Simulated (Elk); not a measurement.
MnAu under changes of volume

One of the cells (16.834 Å³/atom); the others are scaled copies at fixed shape and fractional positions:

```xyz
2
Lattice="3.2290 0.0000 0.0000 0.0000 3.2290 0.0000 0.0000 0.0000 3.2290" Properties=species:S:1:pos:R:3 pbc="T T T"
Au    0.0000    0.0000    0.0000
Mn    1.6145    1.6145    1.6145
```

The cell comes from a database or a generator and needn't be the stable form of this composition.

| Property | Result |
| --- | --- |
| Program | Elk 11.2.3 (patched build) |
| Functional | PBE |
| Potentials or basis | APW+lo converged |
| rgkmax | 10 |
| k mesh | 8 × 8 × 8 |
| Occupations | fermi-dirac, width 0.05 eV |
| Spin | collinear spin, ferromagnetic start |
| Seed fields in the spheres | [0.0, 4.0] a.u. |

```csv
volume (Å³/atom),energy over the lowest point (meV/atom),moment (μB per cell)
15.513,?,?
15.843,10.39,3.95
16.173,2.23,4.00
16.834,0.00,4.11
17.164,5.14,4.16
17.494,13.85,4.20
```

Task: What does the run at 15.513 Å³/atom give?

Result: Energy over the lowest point 24.43 meV/atom; moment 3.91 μB per cell.

Worked out: A Birch-Murnaghan fit of order 3 (a polynomial in V^(-2/3)) to the other rows has its minimum at 16.58 Å³/atom with B0 = V·E''(V) = 105 GPa and B' = 3.9. It gives 23.93 meV/atom at 15.513 Å³/atom, against the run's 24.43. A straight line through the other rows of the moment, of slope 0.155 μB per Å³/atom, extrapolates to 3.90 μB, against the run's 3.91.

Energies are extrapolated to zero smearing.

Caveats: no other magnetic states were tried; some core charge leaks from the spheres.

Time and hardware: 6 timed runs behind this (PBE equation of state; inputs of 2 atoms) needed 3.1 to 3.4 min of wall time each (median 3.2 min), on 4 threads of Arm Neoverse N1. Launch command: `OMP_NUM_THREADS=4 elk`. The hosts were shared, so the times are rough.
